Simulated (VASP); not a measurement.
FeAs2:

```
Fe As
1.0
     5.30120    0.00000    0.00000
     0.00000    5.98580    0.00000
     0.00000    0.00000    2.88220
Fe As
2 4
Cartesian
  0.0000 0.0000 0.0000
  2.6506 2.9929 1.4411
  0.9346 2.1693 0.0000
  4.3666 3.8165 0.0000
  3.5852 0.8236 1.4411
  1.7160 5.1622 1.4411
```

- Program: VASP 6.6.1
- Task: relaxation of cell and atoms
- Functional: PBEsol
- Potentials or basis: VASP PAW PBE potentials, release 64 (Fe, As)
- Cutoff: 520 eV
- k mesh: 6 × 6 × 10
- Occupations: gaussian, width 0.02 eV
- Spin: no spin polarisation

At the start: pressure -5.3 GPa; volume 15.24 Å³/atom.

**Question.** How do energy, volume and symmetry change on relaxing?

**Answer.** Over 8 steps the energy falls by 11.7 meV/atom and the volume is 14.71 Å³/atom (-3.5 %); space group Pnnm (No. 58, to 0.05 Å).

The path:
```csv
step,energy change (eV),largest force (eV/Å),pressure (GPa),volume (Å³)
1,0.0000,0.3577,-5.29,91.46
2,0.0011,0.1258,6.92,84.95
3,-0.0639,0.2161,0.30,88.12
4,-0.0700,0.0429,0.06,88.21
5,-0.0701,0.0087,0.02,88.24
6,-0.0702,0.0055,-0.01,88.26
7,-0.0702,0.0040,-0.01,88.26
8,-0.0702,0.0006,0.01,88.25
```

Final structure:
```
Fe As
1.0
     5.25118    0.00000    0.00000
     0.00000    5.91217    0.00000
     0.00000    0.00000    2.84259
Fe As
2 4
Cartesian
  5.2512 0.0000 0.0000
  2.6256 2.9561 1.4213
  0.9418 2.1291 2.8426
  4.3093 3.7831 0.0000
  3.5674 0.8270 1.4213
  1.6837 5.0852 1.4213
```

Caveat: the PAW data sets were made with another functional, which shifts forces and pressure a little.

Timing: the PBEsol cell relaxation behind this (6 atoms in its input) took 4.7 min of wall time on 4 MPI ranks of Intel Xeon Platinum 8488C (Sapphire Rapids). The command was `mpirun -np 4 vasp_std > vasp.out`. The host was shared with other jobs, which can slow a run.
